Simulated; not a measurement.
**Collinear states of Ca2NiN2**

Method: DFT PBE, scalar-relativistic, plane waves, PAW.

```
Ca Ni N
1.0
    -1.78603    1.78603    6.09726
     1.78603   -1.78603    6.09726
     1.78603    1.78603   -6.09726
Ca Ni N
2 1 2
Direct
  0.34681 0.34681 0.00000
  0.65319 0.65319 0.00000
  0.00000 0.00000 0.00000
  0.14331 0.14331 0.00000
  0.85669 0.85669 0.00000
```

The plane-wave cutoff is 420 eV, the Γ-centred k-mesh is 14×14×14 and the occupation rule is Gaussian smearing, 0.1 eV. The list of starting moments (μB, in atom order) is 0 0 2 0 0. The check for lower electronic states after the SCF is off.

Each order was relaxed in cell and atoms. Site moments are spin moments in atom-centred spheres that scale with the neighbour distance. The states are those that the runs reached from these starts; a lower one can exist. No antiferromagnetic start is among these.

Problem. Order the starts by the energy of the state that they reach, lowest first.
A. no spin
B. ferromagnetic

Solution. B (0.00 meV/atom), A (26.4 meV/atom).

```json
{"start": "no spin", "ends": "non-magnetic", "energy above lowest (meV/atom)": "26.4", "site moments (μB)": "none over 0.05", "gap on mesh (eV)": "metal", "volume (Å³/atom)": "15.38"}
{"start": "ferromagnetic", "ends": "ferromagnetic", "energy above lowest (meV/atom)": "0.00", "site moments (μB)": "Ni +0.97, N +0.26 (×2)", "gap on mesh (eV)": "metal", "volume (Å³/atom)": "15.53"}
```

Cost: 2 runs of about 8.4 core-minutes in all, on Intel Xeon Platinum 8581C (Emerald Rapids) (shared hosts).